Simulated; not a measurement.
**Electric field gradients in Ta₂O₅**

The cell is a structure deposited in the COD, its atoms then relaxed with PBE in this cell.

Space group Pccm (No. 49); a = 3.6770, b = 6.2170, c = 7.7940 Å.

```
site  Wyckoff  site symmetry       x       y       z
 Ta1       2b          ..2/m  0.5000  0.5000  0.5000
 Ta3       2a          ..2/m  0.0000  0.0000  0.5000
  O5       4q            ..m  0.9986  0.6780  0.5000
  O9       2h            222  0.5000  0.5000  0.7500
 O11       2d          ..2/m  0.5000  0.0000  0.5000
 O13       2e            222  0.0000  0.0000  0.7500
```

One atom of each set is listed.

Level of theory: DFT, PBE, plane waves and PAW (field gradients read without the response of the frozen cores, which leaves them typically 4 to 6 % off), scalar-relativistic, 420 eV cutoff, Γ-centred 6×4×3 k-points, Fermi–Dirac smearing 0.02 eV.

C_Q = eQV_zz/h, which is 24.18 MHz for Q = 1 b and V_zz = 10²¹ V/m²; η = (V_xx − V_yy)/V_zz. ν_Q = 3|C_Q|/[2I(2I − 1)].

Ta-181: I = 7/2, Q = 3170 mb; O-17: I = 5/2, Q = -25.58 mb. Q values from Pyykkö, Mol. Phys. 116, 1328 (2018).

```tsv
site	atoms	first shell	C_Q (MHz)	η	ν_Q (MHz)
Ta1	2	6 O at 1.95–2.15 Å	4898	0.80	350
Ta3	2	6 O at 1.84–2.00 Å	-3563	0.90	254
O5	4	3 Ta at 2.00–2.15 Å	-3.99	0.54	0.598
O9	2	2 Ta at 1.95 Å, angle 180°	1.71	0.71	0.256
O11	2	2 Ta at 1.84 Å, angle 180°	-4.39	0.03	0.659
O13	2	2 Ta at 1.95 Å, angle 180°	1.51	0.18	0.227
```

At this cell the PBE pressure is 8 GPa (principal stresses up to 16 GPa in size), so it isn't the equilibrium cell of PBE. The entry's cell may itself be off. This high-symmetry form of Ta2O5 is unstable when cold, to bending of the straight metal–oxygen–metal chains of this idealised model. The symmetry of the cell holds that distortion back, wholly or in part, and it would change the field gradients, the more the larger the distortion. Without spin–orbit coupling the gradients at and beside Ta can be off by some per cent, at some sites by more. With a gap of 0.3 eV on this mesh, the gradients can still move by some per cent as the k-mesh gets denser.

The relaxation (4 steps) took 38 s of wall time (38 s of CPU time) and 0.6 GiB at its peak, on 1 thread of Intel Xeon Platinum 8488C (Sapphire Rapids) (x86_64; 16 cores open to the job, memory cap 3.0 GiB, no GPU), a shared host with a load of 0.2 a core.
